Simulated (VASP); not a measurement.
Write the native input for VASP 6.6.1 that does the following.

```
Task                   : optical spectrum
Functional             : PBE
Dispersion             : TS
Potentials or basis    : VASP PAW PBE potentials, release 64 (Hf_pv, S)
Cutoff                 : 520 eV
k mesh                 : 9 × 9 × 8
Occupations            : gaussian, width 0.01 eV
Spin                   : no spin polarisation
Further INCAR settings : ALGO = Normal; EDIFF = 1e-06; NBANDS = 40
```

The structure of HfS lies in POSCAR:

```
HfS
3.3041
    0.999978208892      0.000254229594      0.007267031869
   -0.499769074786      0.901591658848     -0.005006507067
    0.007361460004     -0.001606186253      1.046399624709
Hf S
1 1
Direct
    0.0000000000      0.0000000000      0.0000000000
    0.6666666667      0.3333333333      0.5000000000
```

The cell comes from a database or a generator and needn't be the stable form of this composition.

The cell isn't the ideal one: cell strained at random at fixed volume.

The input as run:

INCAR

```
SYSTEM = HfS
PREC = Accurate
ENCUT = 520
EDIFF = 1E-6
ISMEAR = 0
SIGMA = 0.01
LREAL = .FALSE.
LASPH = .TRUE.
NELM = 100
ALGO = Normal
ISIF = 2
LWAVE = .FALSE.
LCHARG = .FALSE.
GGA = PE
IVDW = 2
LOPTICS = .TRUE.
NBANDS = 40
NEDOS = 2000
CSHIFT = 0.05
```

KPOINTS

```
regular mesh
0
G
  9 9 8
  0 0 0
```

Potentials or basis: VASP PAW PBE potentials, release 64 (Hf_pv, S).

Command:

```console
$ cat potpaw_PBE.64/Hf_pv/POTCAR potpaw_PBE.64/S/POTCAR > POTCAR
$ mpirun -np 1 vasp_std > vasp.out
```

It gave:

```json
{
  "Pressure": "-6.0 GPa",
  "Largest force": "0.160 eV/Å",
  "Band gap on the k mesh": "0.26 eV, indirect (least direct gap 0.51 eV)",
  "Hirshfeld charges": "Hf +0.21; S -0.21 e",
  "Dispersion energy per atom": "-0.602 eV"
}
```

Caveat: spectra need much finer meshes, so this one isn't converged; independent-particle spectra lack excitons; spin-orbit coupling is left out, which moves the levels of the heavy elements; an odd mesh through Γ misses points on the zone boundary, where band edges often lie.

Run time: 3.7 min on 1 thread of AMD EPYC 9R45 (Zen 5) (shared host), peak memory 0.59 GiB.
